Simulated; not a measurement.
**GdP (Fm-3m): anisotropy by the force theorem**

Method: DFT, PBE, PAW with the program's default frozen-core files, scalar-relativistic.

Command: `dft run input.yaml --threads 2 --pin off --max-ram 4096MiB --backend cpu --events-out ev --progress --plain --runs-dir out`

```yaml
crystal:
  lattice:
    - [0.0, 2.8699375197, 2.8699375197]
    - [2.8699375197, 0.0, 2.8699375197]
    - [2.8699375197, 2.8699375197, 0.0]
  atoms:
    - { symbol: Gd, position: [0.0, 0.0, 0.0], spin: 6.9 }
    - { symbol: P, position: [0.5, 0.5, 0.5] }
magnetization:
  spin_polarized: true
kpoints:
  mp_grid: { grid: [8, 8, 8] }
scf:
  occupations: { method: fermi_dirac, width: 0.05 }
hamiltonian:
  xc: pbe
  pseudopotentials: { kind: paw }
output:
  eigenvalues: false
  eigenstates:
    nscf_kmesh: { grid: [12, 12, 12] }
    top_band: c38
    magnetocrystalline_anisotropy:
      directions:
        - [0.0, 0.0, 1.0]
        - [0.57735027, 0.57735027, 0.57735027]
        - [0.70710678, 0.70710678, 0.0]
```

Log:

```
settings of this run that can trade accuracy for cost: output.eigenvalues: false. Do not mix this run's numbers with those of runs without the same settings; the input reference describes each key
Engine: dft
Pseudopotentials: kind: paw
Pseudopotential: Gd, paw, valence charge 18, recommended cutoff 420 eV (normal), Gd.paw
Pseudopotential: P, paw, valence charge 5, recommended cutoff 420 eV (normal), P.paw
Functional definition: PBE
  parameter kappa = 0.804
  parameter beta = 0.06672455060314922
  exchange = pbe_x(kappa = kappa, mu = beta*pi^2/3)
  correlation = pbe_c(beta = beta)
Crystal: 2 atoms, lattice volume = 47.277 Å³
Basis set: ecut = 420 eV, 941 PW (Γ)
Bands: 19, of which v1, the nominal top of the filled ones, is band 12 counted from 1 (11 counted from 0)
Symmetry: 48 space group operations
Space group: Fm-3m (ITA 225), of the structure as read, at distance tolerance 3.6e-5 Å
Magnetic group: BNS 225.116 (UNI 1618), of the structure as read, at distance tolerance 3.6e-5 Å
k-points: 29 of 512
Non-local potential: Gd, projectors of the file, l = 0: 3, l = 1: 2, l = 2: 2, l = 3: 3
Non-local potential: P, projectors of the file, l = 0: 2, l = 1: 2, l = 2: 2
PAW form: soft (Blöchl's): semilocal exchange-correlation on the pseudo side does not see the compensation charge
PAW one-centre angular grid: Gd, 590 points (default); XC on 64 Gauss nodes
PAW one-centre angular grid: P, 110 points (default); XC on 64 Gauss nodes
Initial density: superposition of atomic densities (chi_scale 0.1, normalization cell, long waves kept (reshape's long-wave potential 0.00 eV rms))
Starting moments: Σ|m| = 6.9 μB on 1 of 2 sites
Initial wavefunctions: pseudopotential atomic-orbital guess
Functional: x = pbe(κ = 0.804, μ = 0.2195149727645171), c = pbe(β = 0.06672455060314922)
iter 1 solved again at ethr=1.58e-3 eV; its pass at ethr=3.10e-3 eV (dr2=3.64e-1 eV) is discarded
SCF iter   1: F=—  HF=-10090.811392 eV  |F-HF|=—  |Δ(HF+E_count)|=         —  Δρ=2.93e-2 (↑1.79e-2 ↓2.93e-2)  dr2=3.64e-1  dr2_m=1.69e-1  M=6.984 μB ∫|m|=6.998 μB  β_m=0.30  ethr=1.58e-3  ⟨swp⟩=1.0  Hψ=6845  notcnv=0
Mixer restart at iter 1: flushing history
preconditioner: auto → Kerker (q_TF=auto, 2.420 Å⁻¹)  [metal: Δε(μ)=0.090 eV  Ē_g=11.158 eV  σ=0.050 eV  W_gap=0.42  n_scr=14 (ndim 8)  ℏωp=24.7 eV  f_vac=0.000  D(μ)=0.32/eV (n_scr^D=0)]
spin=Collinear: Kerker preconditioning applied to the charge; magnetization (m = ρ↑ − ρ↓) channel mixes plain (no charge-response kernel on spin).
SCF iter   2: F=—  HF=-10090.900655 eV  |F-HF|=—  |Δ(HF+E_count)|=   8.93e-2  Δρ=2.45e-2 (↑1.34e-2 ↓2.45e-2)  dr2=2.52e-1  dr2_m=1.08e-1  M=6.995 μB ∫|m|=7.024 μB  β_m=0.52  ethr=1.58e-3  ⟨swp⟩=1.4  Hψ=1176  notcnv=0  defer=1
preconditioner: auto → none  [insulator: Δε(μ)=0.158 eV  Ē_g=11.186 eV  σ=0.050 eV  W_gap=0.52  n_scr=14 (ndim 8)  ℏωp=24.7 eV  f_vac=0.000  D(μ)=0.19/eV (n_scr^D=0)  ε∞_Penn≈5.9]
SCF iter   3: F=—  HF=-10091.153465 eV  |F-HF|=—  |Δ(HF+E_count)|=   2.53e-1  Δρ=5.42e-3 (↑5.42e-3 ↓3.10e-3)  dr2=1.35e-2  dr2_m=5.00e-3  M=6.988 μB ∫|m|=7.099 μB  β_m=0.53  ethr=1.10e-3  ⟨swp⟩=3.5  Hψ=2580  notcnv=0
SCF iter   4: F=—  HF=-10091.152684 eV  |F-HF|=—  |Δ(HF+E_count)|=   7.81e-4  Δρ=1.26e-3 (↑1.26e-3 ↓9.99e-4)  dr2=1.24e-3  dr2_m=3.18e-4  M=6.987 μB ∫|m|=7.124 μB  β_m=0.54  ethr=5.89e-5  ⟨swp⟩=2.5  Hψ=2650  notcnv=0
SCF iter   5: F=—  HF=-10091.153697 eV  |F-HF|=—  |Δ(HF+E_count)|=   1.01e-3  Δρ=5.30e-4 (↑5.30e-4 ↓5.01e-4)  dr2=1.59e-4  dr2_m=5.62e-5  M=6.986 μB ∫|m|=7.127 μB  β_m=0.67  ethr=5.41e-6  ⟨swp⟩=2.0  Hψ=1976  notcnv=0
SCF iter   6: F=—  HF=-10091.154248 eV  |F-HF|=—  |Δ(HF+E_count)|=   5.52e-4  Δρ=3.66e-4 (↑1.59e-4 ↓3.66e-4)  dr2=7.73e-5  dr2_m=2.53e-5  M=6.986 μB ∫|m|=7.132 μB  β_m=0.70  ethr=6.92e-7  ⟨swp⟩=2.0  Hψ=1771  notcnv=0
SCF iter   7: F=—  HF=-10091.154394 eV  |F-HF|=—  |Δ(HF+E_count)|=         —  Δρ=6.14e-5 (↑6.14e-5 ↓4.73e-5)  dr2=7.37e-7  dr2_m=1.03e-6  M=6.986 μB ∫|m|=7.135 μB  β_m=0.70  ethr=3.36e-7  ⟨swp⟩=2.1  Hψ=1777  notcnv=0
Mixer restart at iter 7: flushing history
SCF iter   8: F=—  HF=-10091.154403 eV  |F-HF|=—  |Δ(HF+E_count)|=   9.83e-6  Δρ=2.90e-5 (↑2.90e-5 ↓2.52e-5)  dr2=1.84e-7  dr2_m=2.78e-7  M=6.986 μB ∫|m|=7.136 μB  β_m=0.85  ethr=3.20e-9  ⟨swp⟩=2.8  Hψ=1742  notcnv=0
SCF iter   9: F=—  HF=-10091.154406 eV  |F-HF|=—  |Δ(HF+E_count)|=   2.70e-6  Δρ=1.67e-5 (↑1.67e-5 ↓5.57e-6)  dr2=1.33e-7  dr2_m=3.38e-8  M=6.986 μB ∫|m|=7.137 μB  β_m=0.74  ethr=8.02e-10  ⟨swp⟩=2.4  Hψ=1826  notcnv=0
SCF iter  10: F=—  HF=-10091.154406 eV  |F-HF|=—  |Δ(HF+E_count)|=   1.24e-7  Δρ=8.49e-6 (↑2.69e-6 ↓8.49e-6)  dr2=5.03e-8  dr2_m=6.04e-9  M=6.986 μB ∫|m|=7.137 μB  β_m=0.81  ethr=5.80e-10  ⟨swp⟩=2.0  Hψ=1781  notcnv=0
SCF iter  11: F=-10091.154406 eV  HF=-10091.154406 eV  |F-HF|=1.56e-8  |Δ(HF+E_count)|=   5.88e-8  Δρ=3.51e-6 (↑3.51e-6 ↓3.18e-6)  dr2=2.11e-8  dr2_m=1.50e-9  M=6.986 μB ∫|m|=7.137 μB  ethr=2.19e-10  ⟨swp⟩=2.1  Hψ=4431  notcnv=0
SCF 1 converged in 11 iterations: F = -10091.154406 eV  dr2 = 2.11e-8
  greatest PAW one-centre occupation: 0.999 electrons in one spin orbital (limit 2), on the Gd atom at site 0 (counted from 0), in its partial waves of l = 0
NSCF: frozen V_eff on 72 k-points
Magnetocrystalline anisotropy: 0 of 72 k-points coupled
Magnetocrystalline anisotropy: 64 of 72 k-points coupled
Magnetocrystalline anisotropy: 72 of 72 k-points coupled
WARN: output.eigenstates.magnetocrystalline_anisotropy: its error can be most of it. The directions' energies differ by 1.52e-5 eV, and taking the induced magnetisation to first order in the spin–orbit coupling leaves an estimated error of 1.19e-4 eV. Compare self-consistent runs with magnetization.spin_orbit
SCF converged after 11 iterations
Magnetization: 6.9860 μB (14.9930 up, 8.0070 down)
Absolute magnetization: 7.1367 μB (∫|ρ↑−ρ↓|, with the PAW one-centre terms)
Spin contamination: 0.0296 ħ² per cell (⟨S²⟩ above its minimum at these occupations)
Per-site moments (μB) at R_I (Å): [(6.934802577139933, 1.18384922687625), (-0.07270885664402064, 1.18384922687625)]
Free energy (F): -10091.154406 eV
Harris-Foulkes:  -10091.154406 eV  (|F-HF|=1.56e-8)
Internal energy: -10091.153152 eV  (E = F + TS)
E sigma→0 (E₀):  -10091.153779 eV
Entropy (-TS):   -0.001254 eV (-0.627 meV/atom)
Fermi energy:    10.936210 eV
--- Per-component energies (eV) ---
  E_band       = -16.930981
  E_kinetic    = 473.944584
  E_local      = -2252.295236  (includes V_loc(G=0)·N_el)
  E_nonlocal   = 322.032488
  E_hartree    = 932.763296
  E_xc         = -296.159168
  E_vxc        = -315.482594  (∫ρ·V_xc dr)
  E_paw        = -7018.286090  (= ΣΔE_a)
  E_vpaw       = -110.656876  (= ΣTr[D̂ρ^β])
  E_aug_tail   = 0.000003  (compensation charges beyond the density's cutoff)
  E_ewald      = -2253.153029
  E_smearing   = -0.001254  (= −TS)
  E_closure    = -0.000000  (closes the sum)
  Σ components = -10091.154406   (vs F -10091.154406, Δ=0.00e0)
--- Band table (eV; the first three rows and the last of 58) ---
  k-point 0 ↑: bands = ["-33.5501", "-10.8679", "-10.8679", "-10.8679", "0.7376", "6.8139", "6.8139", "6.8139", "6.8683", "6.9503", "6.9503", "6.9503", "11.6402", "11.6402", "11.6402", "12.2895", "12.2895", "12.2895", "13.0573"]
  k-point 1 ↑: bands = ["-33.5481", "-10.9120", "-10.8721", "-10.8721", "0.9337", "6.8059", "6.8265", "6.8265", "6.8733", "6.9412", "6.9412", "6.9507", "10.3785", "10.7522", "10.7522", "12.6241", "12.6241", "12.7882", "14.1672"]
  k-point 2 ↑: bands = ["-33.5433", "-11.0159", "-10.8822", "-10.8822", "1.4519", "6.7873", "6.8621", "6.8621", "6.8858", "6.9215", "6.9215", "6.9515", "8.7638", "9.7622", "9.7622", "13.2243", "13.3662", "13.3662", "16.0048"]
  k-point 28 ↓: bands = ["-30.4675", "-8.8468", "-8.8468", "-8.7709", "2.0092", "8.7869", "9.1483", "9.1483", "11.9783", "11.9783", "12.1123", "12.1123", "12.1465", "12.1613", "12.2535", "14.5441", "14.5441", "15.6913", "17.0443"]
settings of this run that can trade accuracy for cost: output.eigenvalues: false. Do not mix this run's numbers with those of runs without the same settings; the input reference describes each key
```

magnetocrystalline_anisotropy.tsv:

```
# direction_x	direction_y	direction_z	energy_mev	energy_tetrahedra_mev	beyond_first_order_mev	atom_0_mev	atom_1_mev	spread_mev	spread_tetrahedra_mev	orbital_0_along_direction_mub	orbital_1_along_direction_mub
# format = dft-magnetocrystalline-anisotropy/3
# nscf_kmesh_grid = 12 12 12
# nscf_kmesh_shift = 0 0 0
# n_bands = 50
# occupation_method = fermi_dirac
# smearing_width_ev = 0.05
# xc_rung = gga
# a1_ang = 0 2.8699 2.8699
# a2_ang = 2.8699 0 2.8699
# a3_ang = 2.8699 2.8699 0
# atom = 0 Gd 0 0 0
# atom = 1 P 0.5 0.5 0.5
# kernel_functional = own
# kernel_scale = 1.0144
# goldstone_residual = 0.014066
# bands_end_over_fermi_ev = 36.119
# easy_direction_run = 0
# easy_direction_tetrahedra = 0
0	0	1	0	0	0.11931	0	0	0	0	0.034918	0.00086467
0.57735	0.57735	0.57735	0.015192	0.025671	0.11807	0.02577	0.0024828	0.11947	0.13696	0.034689	0.00074762
0.70711	0.70711	0	0.011247	0.017631	0.1184	0.018934	0.0018271	0.17785	0.1669	0.03475	0.00077803
```

Site moments (μB): Gd1 6.93, P2 -0.07. Cell moment 6.99 μB.

The spread over coarser sub-meshes exceeds the differences between directions, so this mesh may not resolve the easy direction.

The magnetic group in the log treats spin as a scalar label, without spin–orbit coupling.

Without U a semilocal functional puts the f levels too near the Fermi level, which can change moments and the order of magnetic states; site and cell moments are spin moments. In at least one run the program's final test of stability wasn't made or came to no verdict. With open f shells a run can end in a state that isn't the lowest. These are results for the start and cell typed. The real compound can order otherwise, in a larger cell, or not at all, since semilocal functionals at zero temperature often overstate magnetism.

It took 39 s on 2 threads of Arm Neoverse V1, on a shared host, peak memory 0.41 GiB.
